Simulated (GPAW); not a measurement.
## Te2Mo: relaxation of cell and atoms with TPSS+D3

Crystal: Te2Mo.

```xyz
6
Lattice="3.5182 0.0000 0.0000 -1.7591 3.0469 0.0000 0.0000 0.0000 13.9736" Properties=species:S:1:pos:R:3 pbc="T T T"
Te    1.7591    1.0156    5.2960
Te    0.0000    2.0312   12.2828
Te    1.7591    1.0156    1.6908
Te    0.0000    2.0312    8.6776
Mo    1.7591    1.0156   10.4802
Mo    0.0000    2.0312    3.4934
```

* Program: GPAW 26.7.0
* Task: relaxation of cell and atoms
* Functional: TPSS
* Dispersion: D3
* Potentials or basis: GPAW PAW data sets (gpaw-data 1.2.1)
* Cutoff: 600 eV
* Basis: pw
* k mesh: 5 × 5 × 2
* Occupations: fermi-dirac, width 0.05 eV
* Spin: no spin polarisation
* Eigensolver: davidson
* Maxiter: 150
* Optimizer: BFGS
* Fmax: 0.01 eV/Å
* Max steps: 60

```yaml
Relaxed_volume: 23.39 Å³/atom
Relaxed_cell: a = 3.461 Å, b = 3.461 Å, c = 13.530 Å, α = 90.00°, β = 90.00°, γ = 120.00°
Space_group_after_relaxing_to_0.05_Å: P6_3/mmc (No. 194)
Energy_gained_by_relaxing: 12.3 meV/atom
Ionic_steps: 11
Pressure_after_relaxing: 0.0 GPa
Band_gap_on_the_k_mesh: 0.50 eV, indirect (least direct gap 1.08 eV)
Dispersion_energy_per_atom: -0.479 eV
```

Step by step:
| step | energy change (eV) | largest force (eV/Å) | pressure (GPa) | volume (Å³) |
| --- | --- | --- | --- | --- |
| 1 | 0.0000 | 0.0432 | -2.26 | 149.79 |
| 2 | -0.0055 | 0.0658 | -2.07 | 149.41 |
| 3 | -0.0447 | 0.3071 | 0.50 | 144.23 |
| 4 | -0.0497 | 0.2631 | 0.47 | 143.77 |
| 5 | -0.0606 | 0.0214 | -0.09 | 142.42 |
| 6 | -0.0611 | 0.0085 | -0.15 | 142.40 |
| 7 | -0.0670 | 0.1005 | -0.59 | 141.72 |
| 8 | -0.0709 | 0.1166 | -0.61 | 141.11 |
| 9 | -0.0736 | 0.0614 | -0.30 | 140.47 |
| 10 | -0.0741 | 0.0107 | -0.06 | 140.37 |
| 11 | -0.0741 | 0.0003 | 0.00 | 140.34 |

Final structure:
```cif
data_structure
_symmetry_space_group_name_H-M 'P 1'
_symmetry_Int_Tables_number 1
_cell_length_a 3.4608
_cell_length_b 3.4608
_cell_length_c 13.5296
_cell_angle_alpha 90.000
_cell_angle_beta 90.000
_cell_angle_gamma 120.000
_cell_volume 140.34
loop_
_atom_site_label
_atom_site_type_symbol
_atom_site_fract_x
_atom_site_fract_y
_atom_site_fract_z
_atom_site_occupancy
Te1 Te 0.66667 0.33333 0.38446 1
Te2 Te 0.33333 0.66667 0.88446 1
Te3 Te 0.66667 0.33333 0.11554 1
Te4 Te 0.33333 0.66667 0.61554 1
Mo1 Mo 0.66667 0.33333 0.75000 1
Mo2 Mo 0.33333 0.66667 0.25000 1
```

Levels at points of the mesh, in eV from the valence-band top:
```csv
k point,band 23,band 24,band 25,band 26,band 27,band 28,band 29,band 30
"(0.00, 0.00, 0.00)",-0.98,-0.98,-0.13,0.00,2.95,2.95,3.15,3.15
"(0.00, 0.00, 0.50)",-1.01,-1.01,-0.04,-0.04,2.99,2.99,2.99,2.99
```

Wall time 15 min on 1 thread of Intel(R) Xeon(R) Platinum 8488C (Sapphire Rapids) (shared host), peak memory 1.9 GiB.

Caveat: the k mesh is coarse; the real-space grid changes only in steps as the cell moves; the PAW data sets were made with another functional, which shifts forces and pressure a little; spin-orbit coupling is left out, which moves the levels of the heavy elements; an odd mesh through Γ misses points on the zone boundary, where band edges often lie.
